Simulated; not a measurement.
**Ge₂Pt (Pnnm), axial (c/a) deformation path**

Method: DFT PBE, scalar-relativistic, plane waves, PAW. Cutoff 420 eV, Γ-centred 10×8×18 k-points, Gaussian smearing of 0.15 eV. Spin–orbit coupling is left out, which can shift energies with elements as heavy as these. No spin polarisation. Energies are free energies at this smearing, counted from the undisturbed cell; pressure is positive in compression.

Zero of the scan (relaxed at this level; it needn't be the usual structure):

```
Ge Pt
1.0
     5.82482    0.00000    0.00000
     0.00000    6.27297    0.00000
     0.00000    0.00000    2.99810
Ge Pt
4 2
Cartesian
  0.9861 3.9373 0.0000
  4.8388 2.3357 0.0000
  1.9264 0.8008 1.4990
  3.8985 5.4722 1.4990
  0.0000 0.0000 0.0000
  2.9124 3.1365 1.4990
```

At fixed volume and fractional coordinates, lengths along (0.000, 0.000, 1.000) are scaled against those across it; ρ is that ratio over its starting value. The cell is metallic on the mesh throughout.

```csv
ρ,ΔE (meV/atom),pressure (GPa)
0.850,133.8,1.3
0.920,31.6,-0.6
1.000,0.0,0.0
1.100,?,?
1.200,108.6,6.6
```

Give the withheld values.

ΔE (meV/atom) at ρ = 1.100: 30.7; pressure (GPa) at ρ = 1.100: 2.9.

Cost: 5 runs of about 2.3 core-minutes in all, on AMD EPYC 9R45 (Zen 5) (shared hosts).